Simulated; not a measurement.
Runs of the program on GeSe. It takes space group Pnma (No. 62, orthorhombic). The conventional cell has a = 10.790 Å, b = 3.820 Å, c = 4.380 Å, α = 90.00°, β = 90.00°, γ = 90.00°. Se (site symmetry m) is surrounded by 3 Ge at 2.54 to 2.58 Å. Ge (site symmetry m) is surrounded by 3 Se at 2.54 to 2.58 Å.

| task | level | cell | cutoff (eV) | points for each segment of the path | gap on the mesh (eV) | pressure (GPa) | relaxed volume (Å³/atom) | largest force (eV/Å) |
| --- | --- | --- | --- | --- | --- | --- | --- | --- |
| relaxation of cell and atoms | BLYP+D3(BJ) | relaxed | 420 | - | 0.89 | 0.0 | 24.29 | - |
| relaxation of cell and atoms | BLYP+D4 | relaxed | 420 | - | 1.03 | 0.0 | 25.70 | - |
| band structure | r2SCAN | as given | 500 | 10 | 0.85 | 1.9 | - | 0.21 |
| band structure | LDA | as given | 420 | 10 | 0.58 | -1.7 | - | 0.16 |
| band structure | BLYP | as given | 420 | 10 | 0.75 | 8.0 | - | 0.31 |
| band structure | PBEsol | as given | 420 | 10 | 0.58 | (b) | - | (a) |
| relaxation of cell and atoms | LDA | relaxed | 420 | - | - | 0.0 | 21.37 | 0.01 |
| relaxation of cell and atoms | PBEsol+D3(BJ) | relaxed | 420 | - | - | 0.0 | 22.30 | 0.01 |

Alike in all rows: potentials or basis built-in PAW; no spin polarisation; k mesh 3 × 7 × 6; smearing fermi-dirac 0.05 eV.

Question: Fill in the values left out.

Answer: (a) 0.20; (b) -0.1.

Caveats: the PAW data sets come from PBE, with cores solved anew for the run's functional, which leaves a small shift of forces and pressure; the plane-wave basis is chosen anew once the cell has moved, so the energies of steps on either side of that aren't comparable (some runs); odd divisions of the mesh miss points on the zone boundary, where band edges often lie, so the gap on the mesh can be too wide (some runs); the volume moved by +14 % from the deposited cell, more than functionals usually miss (some runs).

A k mesh can miss the band edges, and the runs leave out spin-orbit coupling on Ge, Se.

Runs at the PBE level aren't shown here.

Time and hardware: 8 timed runs behind this (inputs of 8 atoms) needed 18 to 96 s of wall time each (median 51 s), on 4 threads of Intel Xeon at 2.7 GHz. Of these: BLYP band structure, 18 s; PBEsol band structure, 21 s; r2SCAN band structure, 43 s; LDA cell relaxation, 58 s; BLYP+D3(BJ) cell relaxation, 81 s; BLYP+D4 cell relaxation, 96 s. Launch command: `dft run input.yaml --threads 4 --pin off --max-ram 11264MiB --backend cpu --events-out ev --progress --plain --runs-dir out`. The times give a sense of scale, and aren't a controlled comparison. The hosts were shared, and the program was a development build.
